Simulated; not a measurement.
HfRu: the effect of target pressure

HfRu:

```xyz
2
Lattice="3.2330 0.0000 0.0000 0.0000 3.2330 0.0000 0.0000 0.0000 3.2330" Properties=species:S:1:pos:R:3 pbc="T T T"
Hf    0.0000    0.0000    0.0000
Ru    1.6165    1.6165    1.6165
```

Alike in all runs:

```yaml
Program: an electronic-structure code
Task: relaxation of cell and atoms
Functional: PBEsol
Potentials_or_basis: built-in PAW
Cutoff: "420 eV (not typed: the program's choice for these potentials)"
k_mesh: 8 × 8 × 8
Occupations: fermi-dirac, width 0.05 eV
Spin: no spin polarisation
```

Each run relaxes the cell or the atoms first.

```csv
target pressure,relaxed volume (Å³/atom)
0 GPa,16.52
2 GPa,16.37
5 GPa,?
10 GPa,15.82
20 GPa,15.22
30 GPa,14.73
```

Task: What does the run with target pressure 5 GPa give?

Result: Relaxed volume 16.15 Å³/atom.

Worked out: In Murnaghan's law V^(-B') rises as a straight line in P. The other rows fit best with B' = 3.6, V0 = 16.52 Å³/atom and B0 = 211 GPa, which gives 16.15 Å³/atom at 5 GPa, against the run's 16.15.

Caveats: the plane-wave basis is chosen anew once the cell has moved, so the energies of steps on either side of that aren't comparable; the PAW data sets come from PBE, with cores solved anew for the run's functional, which leaves a small shift of forces and pressure.

Cost: 6 timed runs behind this (PBEsol cell relaxation; inputs of 2 atoms) needed 4.7 to 6.2 s of wall time each (median 5.4 s), on 2 threads of Arm Neoverse V2. Launch command: `dft run input.yaml --threads 2 --pin off --max-ram 5632MiB --backend cpu --events-out ev --progress --plain --runs-dir out`. The hosts were shared, so the times are rough. The program was a development build.
